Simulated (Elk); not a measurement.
# Where the states of Mg lie

```
CELL_PARAMETERS angstrom
-1.83599 1.83599 1.67940
1.83599 -1.83599 1.67940
1.83599 1.83599 -1.67940
ATOMIC_POSITIONS crystal
Mg 0.00000 0.00000 0.00000
```

Structure from Materials Project entry mp-1056351 (possibly hypothetical), not relaxed further.

Level of theory: Elk 11.2.3 with local patches, DFT, PBE, all-electron APW+lo, Dirac cores, scalar-relativistic bands.

Numerical set-up: a Γ-centred 13×13×13 k mesh, Fermi–Dirac smearing of 0.0272 eV, R·Kmax = 8 on the mean sphere radius, lmax = 10, no spin polarisation; local orbitals for empty d or f shells were added to the species files; no run of a second program bears this one out, and levels, gaps and moments can depend on Elk's basis and start.

States per eV and cell, averaged over 0.4 eV, from -7.1 to 5.9 eV, with energies (bin centres) from the Fermi level; empty bins are left out. The partial columns, the largest 3 alone, are parts inside the muffin-tin spheres by angular momentum, or the part between the spheres (interstitial), summed over atoms of an element.

```csv
E (eV),total,interstitial,Mg p,Mg s
-7.0,0.03,0.02,0.00,0.01
-6.6,0.09,0.07,0.00,0.02
-6.2,0.13,0.10,0.00,0.03
-5.8,0.17,0.12,0.01,0.04
-5.4,0.19,0.14,0.01,0.04
-5.0,0.22,0.16,0.01,0.04
-4.7,0.24,0.18,0.01,0.05
-4.3,0.26,0.19,0.02,0.05
-3.9,0.28,0.21,0.02,0.05
-3.5,0.30,0.23,0.02,0.05
-3.1,0.32,0.24,0.03,0.05
-2.7,0.34,0.26,0.03,0.05
-2.3,0.38,0.29,0.04,0.05
-2.0,0.42,0.32,0.05,0.04
-1.6,0.44,0.34,0.06,0.04
-1.2,0.41,0.31,0.06,0.03
-0.8,0.37,0.28,0.05,0.03
-0.4,0.34,0.25,0.04,0.03
0.0,0.35,0.26,0.04,0.04
0.4,0.42,0.31,0.05,0.05
0.7,0.54,0.40,0.06,0.05
1.1,0.52,0.39,0.07,0.05
1.5,0.46,0.35,0.06,0.04
1.9,0.45,0.34,0.06,0.04
2.3,0.50,0.37,0.06,0.04
2.7,0.53,0.39,0.07,0.05
3.1,0.53,0.39,0.07,0.05
3.4,0.55,0.40,0.08,0.05
3.8,0.57,0.42,0.08,0.04
4.2,0.57,0.41,0.08,0.04
4.6,0.57,0.41,0.08,0.04
5.0,0.57,0.41,0.08,0.04
5.4,0.57,0.41,0.08,0.04
5.8,0.59,0.42,0.08,0.04
```

Time and hardware: the Elk run behind this took 47 s of wall time on one thread of Arm Neoverse N1. The command was `OMP_NUM_THREADS=1 elk`. The host was shared with other jobs.
